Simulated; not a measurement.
# LiO (Pm-3m): notebook, part 2 of 2

The steps go on from the part before.

### Step 4. Single point, HSE06 form with a typed share of exact exchange

input reads:

```
crystal:
  lattice:
    - [2.538121, 0.0, 0.0]
    - [0.0, 2.538121, 0.0]
    - [0.0, 0.0, 2.538121]
  atoms:
    - { symbol: O, position: [0.0, 0.0, 0.0] }
    - { symbol: Li, position: [0.5, 0.5, 0.5] }
hamiltonian:
  xc: { exchange: pbe, correlation: pbe, exx: { coeff: 0.15, omega: 0.2 } }
  pseudopotentials: { kind: paw }
kpoints:
  mp_grid: { grid: [5, 5, 5] }
scf:
  occupations: { method: fermi_dirac, width: 0.05 }
output:
  forces: true
  stress: true
  eigenvalues: true
  write_density: true
  write_potential: true
  elf: true
  volumetric_format: npy
```

Potentials or basis: built-in PAW.

Output:

```text
Warning: output.stress: scf.convergence.dr2_threshold = 1e-7 eV (the SCF's general default) is looser than the 2e-10 eV advised for a printed stress (1e-10 eV for each atom of the cell: 2). What an SCF threshold leaves in a stress goes as its square root, and in the free energy as the threshold itself, and one threshold admits the most on a small cell: of the crystals measured, under no hybrid functional and no lock of the moments, on runs that ended without the residual-converged pass, on stresses that held no estimate of that error, the worst erred by over 100 MPa in a component at 1e-7 eV an atom and by under 5 at 1e-10. Set scf.convergence.dr2_threshold to 2e-10 eV or tighter. The threshold is an SCF's pass mark: one that does not reach it within its budget of iterations ends unconverged, or closes short of it on a stop that the run arms, and scf.convergence.dr2_threshold's page says what that costs each kind of run
Warning: output.stress: scf.exx.energy_threshold = 1e-6 eV is looser than the 2e-8 eV advised for a stress under a hybrid functional (1e-8 eV for each atom of the cell: 2). Every SCF of the exchange loop can meet its threshold on dr2 while the loop round them stops early: no threshold on dr2 bounds what that leaves in the stress. Set scf.exx.energy_threshold to 2e-8 eV or tighter. The threshold is the loop's pass mark: a loop that does not reach it within its budget of cycles ends unconverged, and scf.exx.energy_threshold's page has the law
GPUs: using 1 of 1 available (devices: 1).
Engine: dft, x86_64-unknown-linux-gnu
Pseudopotentials: kind: paw
Pseudopotential: O, paw, valence charge 6, recommended cutoff 420 eV (normal), O.paw
Pseudopotential: Li, paw, valence charge 3, recommended cutoff 420 eV (normal), Li.paw
Functional definition: unnamed
  parameter a_1 = 0.15
  parameter omega_1 = 0.2/angstrom
  exchange = pbe_x + (-a_1)*pbe_x_sr(omega_1) + a_1*exact_x_sr(omega_1)
  correlation = pbe_c
device memory: the entry about to start is reckoned to put 0.5 GiB on a device that reports 58.0 GiB free (of which the cap on the GPU budget leaves the run 18.0 GiB)
GPU FFT provider: cuFFT
GPU libraries: cuBLAS 13.8.2, cuFFT 12.4.0, cuSOLVER 12.3.4
Crystal: 2 atoms, lattice volume = 16.351 Å³
Basis set: ecut = 420 eV, 305 PW (Γ), exchange–correlation on 36×36×36 points (8 copies of the dense FFT grid, shifted against one another)
Bands: 9, of which v1, the nominal top of the filled ones, is band 5 counted from 1 (4 counted from 0)
Symmetry: 48 space group operations
Space group: Pm-3m (ITA 221), of the structure as read, at distance tolerance 2.5e-5 Å
k-points: 10 of 125
[... 62 lines left out ...]
--- Per-component energies (eV) ---
  E_band       = -109.144419
  E_kinetic    = 193.771446
  E_local      = -395.932449  (includes V_loc(G=0)·N_el)
  E_nonlocal   = 14.501862
  E_hartree    = 121.945003
  E_xc         = -74.133691
  E_vxc        = -94.203853  (∫ρ·V_xc dr)
  E_exx        = -17.684901  (= α·E_x^exact, valence–valence)
  E_paw        = -169.420819  (= ΣΔE_a)
  E_vpaw       = -35.802527  (= ΣTr[D̂ρ^β])
  E_aug_tail   = 0.002273  (compensation charges beyond the density's cutoff)
  E_ewald      = -444.075927
  E_core_change = -0.016027  (= ΣΔE_core)
  E_smearing   = -0.006873  (= −TS)
  E_closure    = -0.000000  (closes the sum)
  Σ components = -771.050104   (vs F -771.050104, Δ=0.00e0)
--- Forces (eV/Å), atoms counted from 1 ---
  atom   1  O      0.00000000    -0.00000000     0.00000000
  atom   2  Li     0.00000000     0.00000000     0.00000000
  max |Σ_I F_I| component: 2.50e-30 eV/Å
--- Stress (GPa, compression-positive) ---
       -8.393706       0.000000       0.000000
        0.000000      -8.393706       0.000000
       -0.000000       0.000000      -8.393706
  P = ⅓ Tr σ = -8.3937 GPa (-83.937 kbar)
--- Band table (eV; the first three rows and the last of 10) ---
  k-point 0: bands = ["-41.9859", "-15.8193", "2.8026", "2.8026", "2.8026", "12.5360", "21.0687", "21.0687", "24.8959"]
  k-point 1: bands = ["-41.9673", "-15.5436", "1.0451", "3.0530", "3.0530", "13.1926", "19.5656", "22.0025", "24.3941"]
  k-point 2: bands = ["-41.9372", "-15.0405", "-1.2375", "3.4707", "3.4707", "13.4514", "18.8877", "23.4393", "23.4393"]
  k-point 9: bands = ["-41.8581", "-13.3447", "0.2480", "0.4960", "0.4960", "14.4999", "14.4999", "14.7460", "27.6712"]
```

Run time: 9.8 s. Hardware: 1 × NVIDIA H100 80GB HBM3 with 2 threads of AMD EPYC 7R13 (Zen 3), shared host; peak memory 1.2 GiB.

What came out:

```yaml
Free_energy: -771.0501 eV
Pressure: -8.4 GPa
Band_gap_on_the_k_mesh: none (metal or under the smearing width)
```

Levels at points of the mesh, in eV from the Fermi level:
```tsv
k point	band 2	band 3	band 4	band 5	band 6	band 7	band 8	band 9
(0.00, 0.00, 0.00)	-18.93	-0.31	-0.31	-0.31	9.43	17.96	17.96	21.79
```

Caveat: the k mesh is coarse (spacing up to 0.50 Å⁻¹), so the values aren't converged, least of all with exact exchange; the pressure holds a Pulay correction of +0.6 GPa for the finite cutoff; an odd number of electrons without spin polarisation forces a metal; a magnetic or distorted state may lie lower; the PAW data sets come from PBE, with cores solved anew for the run's functional, which leaves a small shift of forces and pressure; the thresholds are loose for stress.

### Step 5. Single point, HSE06 form with a typed share of exact exchange

input, as its differences from that of step 4:

```diff
@@ -9,3 +9,3 @@
 hamiltonian:
-  xc: { exchange: pbe, correlation: pbe, exx: { coeff: 0.15, omega: 0.2 } }
+  xc: { exchange: pbe, correlation: pbe, exx: { coeff: 0.2, omega: 0.2 } }
   pseudopotentials: { kind: paw }
@@ -19,5 +19 @@
   eigenvalues: true
-  write_density: true
-  write_potential: true
-  elf: true
-  volumetric_format: npy
```

It took 7.2 s on 1 × NVIDIA H100 80GB HBM3 with 2 threads of AMD EPYC 7R13 (Zen 3), shared host; peak memory 1.2 GiB.

It converged, with:

```
Free energy            : -770.8503 eV
Pressure               : -9.3 GPa
Band gap on the k mesh : none (metal or under the smearing width)
```

Levels at points of the mesh, in eV from the Fermi level:
| k point | band 2 | band 3 | band 4 | band 5 | band 6 | band 7 | band 8 | band 9 |
| --- | --- | --- | --- | --- | --- | --- | --- | --- |
| (0.00, 0.00, 0.00) | -19.36 | -0.33 | -0.33 | -0.33 | 9.70 | 18.24 | 18.24 | 22.17 |

Caveat: the k mesh is coarse (spacing up to 0.50 Å⁻¹), so the values aren't converged, least of all with exact exchange; the pressure holds a Pulay correction of +0.6 GPa for the finite cutoff; an odd number of electrons without spin polarisation forces a metal; a magnetic or distorted state may lie lower; the PAW data sets come from PBE, with cores solved anew for the run's functional, which leaves a small shift of forces and pressure; the thresholds are loose for stress.

### Step 6. Single point, HSE06 form with a typed share of exact exchange

input, as its differences from that of step 5:

```diff
@@ -9,3 +9,3 @@
 hamiltonian:
-  xc: { exchange: pbe, correlation: pbe, exx: { coeff: 0.2, omega: 0.2 } }
+  xc: { exchange: pbe, correlation: pbe, exx: { coeff: 0.25, omega: 0.2 } }
   pseudopotentials: { kind: paw }
```

Potentials or basis: built-in PAW.

Output:

```text
Warning: output.stress: scf.convergence.dr2_threshold = 1e-7 eV (the SCF's general default) is looser than the 2e-10 eV advised for a printed stress (1e-10 eV for each atom of the cell: 2). What an SCF threshold leaves in a stress goes as its square root, and in the free energy as the threshold itself, and one threshold admits the most on a small cell: of the crystals measured, under no hybrid functional and no lock of the moments, on runs that ended without the residual-converged pass, on stresses that held no estimate of that error, the worst erred by over 100 MPa in a component at 1e-7 eV an atom and by under 5 at 1e-10. Set scf.convergence.dr2_threshold to 2e-10 eV or tighter. The threshold is an SCF's pass mark: one that does not reach it within its budget of iterations ends unconverged, or closes short of it on a stop that the run arms, and scf.convergence.dr2_threshold's page says what that costs each kind of run
Warning: output.stress: scf.exx.energy_threshold = 1e-6 eV is looser than the 2e-8 eV advised for a stress under a hybrid functional (1e-8 eV for each atom of the cell: 2). Every SCF of the exchange loop can meet its threshold on dr2 while the loop round them stops early: no threshold on dr2 bounds what that leaves in the stress. Set scf.exx.energy_threshold to 2e-8 eV or tighter. The threshold is the loop's pass mark: a loop that does not reach it within its budget of cycles ends unconverged, and scf.exx.energy_threshold's page has the law
GPUs: using 1 of 1 available (devices: 1).
Engine: dft, x86_64-unknown-linux-gnu
Pseudopotentials: kind: paw
Pseudopotential: O, paw, valence charge 6, recommended cutoff 420 eV (normal), O.paw
[... 94 lines left out ...]
  E_closure    = -0.000000  (closes the sum)
  Σ components = -770.652212   (vs F -770.652212, Δ=0.00e0)
--- Forces (eV/Å), atoms counted from 1 ---
  atom   1  O      0.00000000     0.00000000     0.00000000
  atom   2  Li     0.00000000    -0.00000000    -0.00000000
  max |Σ_I F_I| component: 1.51e-30 eV/Å
--- Stress (GPa, compression-positive) ---
      -10.170846      -0.000000       0.000000
        0.000000     -10.170846       0.000000
        0.000000       0.000000     -10.170846
  P = ⅓ Tr σ = -10.1708 GPa (-101.708 kbar)
--- Band table (eV; the first three rows and the last of 10) ---
  k-point 0: bands = ["-43.4751", "-16.9999", "2.4361", "2.4361", "2.4361", "12.7555", "21.3042", "21.3042", "25.3368"]
  k-point 1: bands = ["-43.4564", "-16.7152", "0.5653", "2.7288", "2.7288", "13.4326", "19.9106", "22.2487", "24.8074"]
  k-point 2: bands = ["-43.4261", "-16.1964", "-1.8430", "3.2092", "3.2092", "13.6915", "19.2906", "23.8043", "23.8043"]
  k-point 9: bands = ["-43.3468", "-14.4495", "-0.2967", "-0.0469", "-0.0469", "14.7419", "14.7419", "15.0040", "28.1025"]
```

Wall time 8.6 s (1 × NVIDIA H100 80GB HBM3 with 2 threads of AMD EPYC 7R13 (Zen 3), shared host); peak memory 1.2 GiB.

Results:

- Free energy: -770.6522 eV
- Pressure: -10.2 GPa
- Band gap on the k mesh: none (metal or under the smearing width)

Caveat: the k mesh is coarse (spacing up to 0.50 Å⁻¹), so the values aren't converged, least of all with exact exchange; the pressure holds a Pulay correction of +0.6 GPa for the finite cutoff; an odd number of electrons without spin polarisation forces a metal; a magnetic or distorted state may lie lower; the PAW data sets come from PBE, with cores solved anew for the run's functional, which leaves a small shift of forces and pressure; the thresholds are loose for stress.

### Step 7. Overview

| share of exact exchange | gap on the mesh (eV) | pressure (GPa) |
| --- | --- | --- |
| 0.05 | none | -6.6 |
| 0.1 | none | -7.5 |
| 0.15 | none | -8.4 |
| 0.2 | none | -9.3 |
| 0.25 | none | -10.2 |

Alike in all rows: task single point; level HSE06 form with a typed share of exact exchange; potentials or basis built-in PAW; no spin polarisation; cell as given; k mesh 5 × 5 × 5; cutoff (eV) 420; smearing fermi-dirac 0.05 eV; the mesh is coarse, so values aren't converged.

Caveats: all runs use coarse meshes; an odd number of electrons without spin polarisation forces a metal; a magnetic or distorted state may lie lower; the PAW data sets come from PBE, with cores solved anew for the run's functional, which leaves a small shift of forces and pressure; the thresholds are loose for stress.

Absolute energies hang on the potentials; compare differences alone.
